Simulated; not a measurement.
## H₇ClO₃: field gradients at two levels of theory

Cell: a computed structure from the Materials Project (it need not be an observed phase).

Space group Cc (No. 9); a = 7.4722, b = 10.0357, c = 6.6749 Å, β = 123.24°.

| site | Wyckoff | site symmetry | x | y | z |
| --- | --- | --- | --- | --- | --- |
| H1 | 4a | 1 | 0.8125 | 0.9921 | 0.4459 |
| H2 | 4a | 1 | 0.8028 | 0.8797 | 0.6022 |
| H5 | 4a | 1 | 0.2444 | 0.9340 | 0.2392 |
| H6 | 4a | 1 | 0.4997 | 0.9653 | 0.3798 |
| H9 | 4a | 1 | 0.7326 | 0.7835 | 0.2761 |
| H10 | 4a | 1 | 0.3100 | 0.0992 | 0.2757 |
| H11 | 4a | 1 | 0.3171 | 0.2505 | 0.1090 |
| Cl | 4a | 1 | 0.4819 | 0.6608 | 0.4748 |
| O17 | 4a | 1 | 0.7253 | 0.9156 | 0.4380 |
| O19 | 4a | 1 | 0.3594 | 0.9961 | 0.3541 |
| O21 | 4a | 1 | 0.2358 | 0.2138 | 0.1731 |

One atom of each set is listed; the run and its k-mesh use a cell of 22 atoms with edges of 6.26, 6.26, 6.67 Å.

First run. The numbers come from a DFT calculation (PBE, plane waves and PAW, scalar-relativistic, 420 eV cutoff, Γ-centred 4×4×4 k-points, Fermi–Dirac smearing 0.02 eV).

```tsv
site	V_zz (10²¹ V/m²)	η
H1	3.29	0.10
H2	3.45	0.09
H5	3.06	0.12
H6	2.37	0.14
H9	3.13	0.13
H10	0.66	0.25
H11	3.38	0.12
Cl	1.57	0.71
O17	-11.12	0.92
O19	-12.12	0.41
O21	-12.66	0.66
```

Second run. The same atoms and settings, except that the functional is r2SCAN and the cutoff is 500 eV.

Task: Given the first result, estimate the second.

Result: 

```csv
site,V_zz,η,change of V_zz
H1,3.20,0.11,-0.09
H2,3.36,0.09,-0.09
H5,2.96,0.12,-0.10
H6,2.26,0.15,-0.11
H9,3.03,0.13,-0.10
H10,0.53,0.31,-0.13
H11,3.28,0.13,-0.10
Cl,1.37,0.79,-0.20
O17,-11.52,0.91,-0.40
O19,-12.35,0.42,-0.23
O21,-12.91,0.66,-0.25
```

The largest change of V_zz is on O17, from -11.12 to -11.52. In per cent, |V_zz| changes by -19 to -3 on H, -13 on Cl, +2 to +4 on O (all sites that start above 0.5).

The lattice is static: at room temperature water may turn and average the couplings of its hydrogen.
For the first run: The largest force is 0.4 eV/Å, so the atoms aren't at the calculated equilibrium and relaxing them would move these values.

Of two timed runs behind this (inputs of 22 atoms), the shorter took 36 s of wall time and the longer 74 s, on one thread of Arm Neoverse V1. Launch command: `dft run input.yaml --threads 1 --pin off --max-ram 2560MiB --backend cpu --events-out ev --progress --plain --runs-dir out`. The hosts were shared with other jobs. The program was a development build.
